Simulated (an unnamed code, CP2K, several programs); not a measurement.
**Ti2FeNiSb2 (R3m): methods side by side**

A 6-atom cell of Ti2FeNiSb2 (R3m) from a materials database, relaxed with r2SCAN in the unnamed code, was computed with several methods. It is trigonal, R3m (No. 160); conventional cell a = 4.176 Å, c = 20.228 Å, 16.97 Å³ an atom. Ti is surrounded by 3 Fe at 2.55 Å and 1 Ni at 2.62 Å and 6 Sb at 2.88–2.96 Å; Ti is surrounded by 1 Fe at 2.39 Å and 3 Ni at 2.57 Å and 6 Sb at 2.92–3.01 Å; Fe is surrounded by 4 Ti at 2.39–2.55 Å and 4 Sb at 2.52–2.56 Å; Ni is surrounded by 4 Sb at 2.55–2.57 Å and 4 Ti at 2.57–2.62 Å; Sb is surrounded by 1 Fe at 2.56 Å and 3 Ni at 2.57 Å and 6 Ti at 2.96–3.01 Å; Sb is surrounded by 3 Fe at 2.52 Å and 1 Ni at 2.55 Å and 6 Ti at 2.88–2.92 Å. Spin-unpolarised throughout; all numbers are computed.

```
Ti Fe Ni Sb
1.0
     2.08802    1.20552    6.74267
    -2.08802    1.20552    6.74267
     0.00000   -2.41104    6.74267
Ti Fe Ni Sb
2 1 1 2
Cartesian
  0.0000 0.0000 12.7084
  0.0000 0.0000 2.4471
  0.0000 0.0000 0.0574
  0.0000 0.0000 10.0917
  0.0000 0.0000 17.7261
  0.0000 0.0000 7.5393
```

Gaps and times are for a single point on this cell; volume and bulk modulus come from each method's own relaxation or energy curve at fixed shape, which is too stiff where a cell has free coordinates or axes. Times are rough, from shared hosts (Arm Neoverse V2), and each method has its own mesh and cell size. A double dagger marks a value from a curve with shape and coordinates held. Gaps from k meshes are read at a limited set of points (mesh, symmetry points, PBE's band edges), so each method's own least gap may be somewhat smaller. Minimal bases can be far off for gaps. The open d shell was run without spin, which may not be the ground state of these methods, hybrids least of all. d marks a direct gap, i an indirect one (no mark: not told apart), a dash a value that wasn't computed or didn't pass its checks.

| method | kind | gap (eV) | own volume (Å³/atom) | bulk modulus (GPa) | atoms computed | processor time |
| --- | --- | --- | --- | --- | --- | --- |
| light PBE (260 eV, its own mesh) | light plane-wave | 0.93 i | – | – | 6 | 5 s |
| PBE | semilocal | 0.96 i | 17.32 | 136‡ | 6 | 42 s |
| r2SCAN | semilocal | 1.09 i | 16.97 | 148‡ | 6 | 110 s |
| PBE/SZV (CP2K) | small basis | 0.92 d | – | – | 6 | – |
| PBE/DZVP (CP2K) | small basis | 0.96 i | 17.53‡ | 136‡ | 6 | – |

Volumes against r2SCAN's: PBE +2.1 %.

Runs without a result: GLLB-SC (GPAW) (single point, out of time).

No spin-orbit coupling is included; it can move band edges with weight on the heavy atoms by tenths of an eV.
